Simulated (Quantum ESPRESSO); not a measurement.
Crystal: TiTe.

```
Te Ti
1.0
     3.84200    0.00000    0.00000
    -1.92100    3.32727    0.00000
     0.00000    0.00000    6.40300
Te Ti
2 2
Direct
  0.66667 0.33333 0.75000
  0.33333 0.66667 0.25000
  0.00000 0.00000 0.50000
  0.00000 0.00000 0.00000
```

```yaml
Program: Quantum ESPRESSO 7.5
Task: single point
Functional: PBE
Potentials_or_basis: SSSP 1.3 efficiency PBE
Cutoff: 748 eV
Density_cutoff: 5987 eV
k_mesh: 8 × 8 × 4
Occupations: fermi-dirac, width 0.05 eV
Spin: no spin polarisation
```

On this cell: pressure 8.2 GPa; largest force under 0.003 eV/Å; band gap on the k mesh none (metal or under the smearing width).

The same run follows on a disturbed copy (atoms moved at random, drawn with an rms of 0.05 Å):

```
Te Ti
1.0
     3.84200    0.00000    0.00000
    -1.92100    3.32727    0.00000
     0.00000    0.00000    6.40300
Te Ti
2 2
Direct
  0.67805 0.33332 0.75643
  0.33955 0.66616 0.24633
  0.00562 0.00333 0.49866
  0.98977 0.99807 0.00130
```

Problem. What does the disturbed cell give?

Solution. The energy (extrapolated to zero smearing) moves by +10.2 meV/atom; pressure 8.4 GPa; largest force 0.708 eV/Å; band gap on the k mesh none (metal or under the smearing width).

Forces in eV/Å, atoms in the order of the input:
```
Te  -0.443  0.043 -0.551
Te  -0.256  0.011  0.426
Ti   0.060 -0.109  0.156
Ti   0.639  0.055 -0.031
```

Stress tensor (GPa, compression positive):
```
 6.71 -0.32  0.03
-0.32  6.68 -0.15
 0.03 -0.15 11.87
```

Timing: of two timed runs behind this (PBE single point; inputs of 4 atoms), the shorter took 79 s of wall time and the longer 4.9 min, on one thread of Arm Neoverse V1. Launch command of the longer: `OMP_NUM_THREADS=1 pw.x -in pw.in > pw.out`. The hosts were shared with other jobs.
